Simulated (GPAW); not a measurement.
Runs of GPAW 26.7.0 on TmSb. Symmetry: Fm-3m, No. 225, cubic system. Conventional cell: a = 6.105 Å, b = 6.105 Å, c = 6.105 Å, α = 90.00°, β = 90.00°, γ = 90.00°. Tm (site symmetry m-3m) is surrounded by 6 Sb at 3.05 Å. Sb (site symmetry m-3m) is surrounded by 6 Tm at 3.05 Å. 

```csv
task,level,potentials or basis,spin,U,band path,band points,spin axis theta (degrees),spin axis phi (degrees),soc after scf,pressure (GPa),moment (μB),V0 of scaled cells (Å³/atom),B0 (GPa)
band structure,LDA,"the program's PAW data sets (release 1.2.1) made for this functional, pw","collinear, ferromagnetic start, SOC",-,"GXWKGLUWLK,UX",100,0,0,second variation,-1.2,(b),-,-
equation of state,PBE+D3(BJ),"GPAW PAW data sets (gpaw-data 1.2.1), pw","collinear, ferromagnetic start",-,-,-,-,-,-,-,-,(a),49
equation of state,LDA+U,"the program's PAW data sets (release 1.2.1) made for this functional, pw","collinear, ferromagnetic start",Tm f U = 7 eV,-,-,-,-,-,-,-,28.53,(c)
band structure,LDA,"JTH PAW 2.0, LDA, pw","collinear, ferromagnetic start",-,"GXWKGLUWLK,UX",80,-,-,-,-1.4,1.38,-,-
equation of state,LDA,"the program's PAW data sets (release 1.2.1) made for this functional, pw","collinear, ferromagnetic start",-,-,-,-,-,-,-,-,27.81,55
```

Alike in all rows: cell as given; k mesh 5 × 5 × 5; cutoff (eV) 800; smearing fermi-dirac 0.05 eV.

Task: Estimate the missing entries.

Result: (a) 29.22; (b) 1.36; (c) 54.

Caveats: one-centre terms of the f shell are cut off; the magnetic or orbital state may not be the lowest; without U or exact exchange the f levels are misplaced, which can close gaps and shift moments and volumes (some runs); spin-orbit coupling was added after a scalar SCF, so levels and gaps hold it while energy, forces, pressure and moments don't (some runs); the program truncates these outside data sets (some runs).

Wall-clock times with 2 atoms in the input: LDA band structure (2 runs), 2.1 to 2.2 min each; LDA equation of state, 3.4 min; LDA+U equation of state, 4.3 min; PBE+D3(BJ) equation of state, 10 min. They ran on one thread of AMD EPYC 9R45 (Zen 5) or Intel Xeon Platinum 8488C (Sapphire Rapids). This isn't a like-for-like benchmark. The hosts were shared, so the times are rough.
